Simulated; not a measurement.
Here is a calculation.

File input.yaml:

```yaml
crystal:
  lattice:
    - [0.0, 2.4385, 2.4385]
    - [2.4385, 0.0, 2.4385]
    - [2.4385, 2.4385, 0.0]
  atoms:
    - { symbol: "Y", position: [0.0, 0.0, 0.0] }
    - { symbol: "N", position: [0.5, 0.5, 0.5] }
kpoints:
  mp_grid: { grid: [7, 7, 7] }
scf:
  occupations: { method: fermi_dirac, width: 0.05 }
hamiltonian:
  xc: pbe
  pseudopotentials: { kind: all_electron, lapw: { basis_error: 0.002 } }
output:
  forces: true
  stress: true
elastic:
  mode: relaxed_ion
  stencil: two_point
```

Potentials or basis: all-electron LAPW, scalar-relativistic.

Run with:

```bash
$ dft run input.yaml --threads 1 --pin off --max-ram 3072MiB --backend cpu --events-out ev --progress --plain --runs-dir out
```

**Question.** Estimate the elastic constants C11, C12, C44.

**Answer.** 341, 87, 125 GPa.

**Question.** What does it give for the Voigt bulk modulus?

**Answer.** 172 GPa.

**Question.** Estimate the pressure.

**Answer.** 3.0 GPa.

**Question.** Estimate the band gap on the k mesh.

**Answer.** 0.27 eV, indirect (least direct gap 0.68 eV).

Elastic tensor in Voigt notation (GPa, in the Cartesian axes of the cell as first typed):
```
341  87  87   0   0   0
 87 341  87   0   0   0
 87  87 341   0   0   0
  0   0   0 125   0   0
  0   0   0   0 125   0
  0   0   0   0   0 125
```

Caveat: the cell is more than 3 GPa from zero pressure, which shifts response properties; an odd mesh through Γ misses points on the zone boundary, where band edges often lie. As with any semilocal functional, this PBE gap is likely too small.

Timing: a run of the PBE elastic-constant calculation behind this (2 atoms in its input) took 25 s of wall time on one thread of Arm Neoverse V2, with a peak memory of 0.31 GiB. The host was shared, and the program was a development build.
